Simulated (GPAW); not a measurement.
## TePb: equation of state with r2SCAN

TePb:

```
CELL_PARAMETERS angstrom
0.00000 3.23100 3.23100
3.23100 0.00000 3.23100
3.23100 3.23100 0.00000
ATOMIC_POSITIONS crystal
Pb 0.00000 0.00000 0.00000
Te 0.50000 0.50000 0.50000
```

* Program: GPAW 26.7.0
* Task: equation of state
* Functional: r2SCAN
* Potentials or basis: GPAW PAW data sets (gpaw-data 1.2.1)
* Cutoff: 600 eV
* Basis: pw
* k mesh: 7 × 7 × 7
* Occupations: fermi-dirac, width 0.05 eV
* Spin: no spin polarisation

| Item | Value |
| --- | --- |
| Equilibrium volume | 34.72 Å³/atom (rough: see the caveat) |
| Bulk modulus | 42 GPa (rough) |

Energy against volume, from the lowest point:
```
volume (Å³/atom)  energy (meV/atom)
          31.706              40.29
          32.380              23.19
          33.055              11.11
          33.730               3.53
          34.404               0.00
          35.079               0.11
          35.753               3.50
```

Run time: 9.3 min on 1 thread of Arm Neoverse V2, on a shared host, peak memory 1.1 GiB.

Caveat: this odd mesh misses L, where the gap lies, so gap, dielectric constants and Born charges aren't listed; the PAW data sets were made with another functional, which shifts forces and pressure a little. Spin-orbit coupling is left out, which matters for the levels of Pb, Te.
